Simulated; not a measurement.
Quadrupolar parameters in MoS2

The cell is a Materials Project structure (computed, not necessarily an observed phase), taken as it stands; its layers are parted by 12 Å of empty space, so it stands for a thin sheet, not for a bulk crystal.

```yaml
crystal:
  lattice:
    - [3.18372, 0.00000, 0.00000]
    - [-1.59186, 2.75718, 0.00000]
    - [0.00000, 0.00000, 34.47924]
  atoms:
    - { symbol: Mo, position: [0.66667, 0.33333, 0.90644] }
    - { symbol: Mo, position: [0.66667, 0.33333, 0.27910] }
    - { symbol: Mo, position: [0.33333, 0.66667, 0.72090] }
    - { symbol: Mo, position: [0.33333, 0.66667, 0.09356] }
    - { symbol: S, position: [0.33333, 0.66667, 0.95145] }
    - { symbol: S, position: [0.33333, 0.66667, 0.32409] }
    - { symbol: S, position: [0.66667, 0.33333, 0.76591] }
    - { symbol: S, position: [0.66667, 0.33333, 0.13857] }
    - { symbol: S, position: [0.33333, 0.66667, 0.86143] }
    - { symbol: S, position: [0.33333, 0.66667, 0.23409] }
    - { symbol: S, position: [0.66667, 0.33333, 0.67591] }
    - { symbol: S, position: [0.66667, 0.33333, 0.04855] }
```

Sites (sets of like atoms) are named by element and the number of their first atom in this list.

Level of theory: DFT, r2SCAN, plane waves and PAW (field gradients read without the response of the frozen cores, which leaves them typically 4 to 6 % off), scalar-relativistic, collinear spin, 500 eV cutoff, Γ-centred 10×10×1 k-points, Fermi–Dirac smearing 0.02 eV. Start moments as typed (μB): 2 on each Mo, none on the rest.

V_zz is the principal component of the electric field gradient with the largest magnitude, η = (V_xx − V_yy)/V_zz and C_Q = eQV_zz/h.

⁹⁷Mo: I = 5/2, Q = 255.0 mb; ³³S: I = 3/2, Q = -69.40 mb. Quadrupole moments are those of Pyykkö's year-2017 table.

```csv
site,atoms (order as listed),first shell,V_zz (10²¹ V/m²),η,C_Q (MHz)
Mo1,"1, 4",6 S at 2.41 Å,-7.94,0.00,-49.0
Mo2,"2, 3",6 S at 2.41 Å,-7.97,0.00,-49.1
S5,"5, 12",3 Mo at 2.41 Å,-5.63,0.00,9.44
S6,"6, 11",3 Mo at 2.41 Å,-5.83,0.00,9.78
S7,"7, 8, 9, 10",3 Mo at 2.41 Å,-5.61,0.00,9.41
```

An axis of threefold or higher order runs through Mo1, Mo2, S5, S6 and S7, so V_zz lies along it and η is zero.

The program didn't check the stability of this electronic state in full, so a lower one may lie near. Without spin–orbit coupling (the program notes it for Mo) the gradients can shift by some per cent, and by up to a factor of two, as the program warns. The start moments die out, and the run ends without spin.

The run took 3.8 min of wall time (3.8 min of CPU time) and 1.6 GiB at its peak, on 1 thread of Intel Xeon Platinum 8259CL CPU @ 2.50GHz (Skylake/Cascade Lake) (x86_64; 8 cores open to the job, memory cap 3.0 GiB, no GPU), a shared host with a load of 0.5 a core.
